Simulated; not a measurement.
# Computed properties of BaMg₂Sb₂

```yaml
crystal:
  lattice:
    - [4.77000, 0.00000, 0.00000]
    - [-2.38500, 4.13094, 0.00000]
    - [0.00000, 0.00000, 8.10000]
  atoms:
    - { symbol: Ba, position: [0.00000, 0.00000, 0.00000] }
    - { symbol: Mg, position: [0.33333, 0.66667, 0.62470] }
    - { symbol: Mg, position: [0.66667, 0.33333, 0.37530] }
    - { symbol: Sb, position: [0.33333, 0.66667, 0.26800] }
    - { symbol: Sb, position: [0.66667, 0.33333, 0.73200] }
```

Atoms are numbered in the order listed.

Conventional cell: a = 4.770 Å, b = 4.770 Å, c = 8.100 Å, α = 90.00°, β = 90.00°, γ = 120.00°. Ba (atom 1) has 6 Sb at 3.51 Å as nearest neighbours. Around Mg (atom 2) lie 4 Sb at 2.89 Å. Sb (atom 4) is surrounded by 4 Mg at 2.89 Å.

The cell is COD entry 7221202, as deposited and not checked against the literature; nothing was relaxed.

No spin–orbit coupling, which matters for the heavy atoms here.

Levels of theory: DFT, PBE, all-electron LAPW, scalar-relativistic; DFT, PBE, PAW with the program's default frozen-core files, scalar-relativistic; DFT, PBE, all-electron PAW with datasets made for the crystal, scalar-relativistic.

For LAPW: a Γ-centred 8×8×4 k mesh, Fermi–Dirac smearing of 0.05 eV, basis error target 0.5 meV/atom, no spin polarisation. PAW takes a cutoff of 420 eV at this cell. The crystal-made all-electron datasets (AE datasets) take a cutoff of 240 eV at this cell. The runs share mesh, smearing and spin set-up. Values come from LAPW unless marked.

No spin–orbit coupling: at heavy atoms the gradients can be off by tens of per cent for that reason.

| Property | Result |
| --- | --- |
| Band gap | 0.87 eV, indirect from Γ to M (0.5, 0, 0) |
| Stress xx, yy, zz (compression positive) | 1.11, 1.11, 1.29 GPa |
| Smallest direct gap on the path | 1.54 eV |
| Bader charges (from the PAW run) | Ba1 +1.25, Mg2 +1.47, Sb4 -2.09 e |
| Pressure at this cell | 1.17 GPa |
| Field gradients Vzz (crystal-made datasets) | Ba1 -1.62 (η = 0.00), Mg2 -0.03 (η = 0.00), Sb4 -1.29 (η = 0.00) in 10²¹ V/m² |
| Volume per atom | 31.92 Å³ |

**Question.** Largest force: what does the calculation give?

**Answer.** 0.095 eV/Å on Sb4.

**Question.** Give the computed value. Löwdin charges (with 0.68 e of the cell spilling out of the atomic basis, so their sizes and signs hang on that basis).

**Answer.** Ba1 1.58, Mg2 1.28, Sb4 -1.73 e.

Time and hardware: 3 timed runs behind this (inputs of 5 atoms) took 27 to 46 s of wall time each, on 2 threads (processor not recorded). The program was a development build.
